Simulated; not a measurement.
**As: the effect of functional**

As:

```
As
1.0
     1.80033   -5.42567    0.00000
     1.80033    5.42567    0.00000
     0.00000    0.00000    4.40959
As
4
Cartesian
  1.8003 1.1936 2.4694
  1.8003 -4.2320 4.1450
  1.8003 -1.1936 1.9402
  1.8003 4.2320 0.2646
```

This isn't the form of As at room conditions, which is rhombohedral.

The cell isn't the ideal one: volume scaled by 0.96.

Alike in all runs:

```yaml
Program: an electronic-structure code
Task: single point
Potentials_or_basis: all-electron LAPW, scalar-relativistic
Basis_error_allowed: 0.002 eV/atom
k_mesh: 8 × 8 × 6
Occupations: fermi-dirac, width 0.05 eV
Spin: no spin polarisation
```

```tsv
functional	cutoff	gap on the mesh (eV)	pressure (GPa)	largest force (eV/Å)
LDA	286 eV (chosen from the basis error)	none	1.1	0.23
PBEsol	285 eV (chosen from the basis error)	?	?	?
r2SCAN	285 eV (chosen from the basis error)	0.18	4.8	0.18
```

**Question.** What does the run with functional PBEsol give?

**Answer.** gap on the mesh none; pressure 2.8 GPa; largest force 0.34 eV/Å.

A k mesh can miss the band edges.

A gap of «none» marks a metal or a gap under the smearing width.

Wall-clock times with 4 atoms in the input: r2SCAN single point, 53 s; LDA single point, 54 s; PBEsol single point, 60 s. They ran on 2 threads of Arm Neoverse V1. The times give a sense of scale, and aren't a controlled comparison. The hosts were shared with other jobs. The program was a development build.
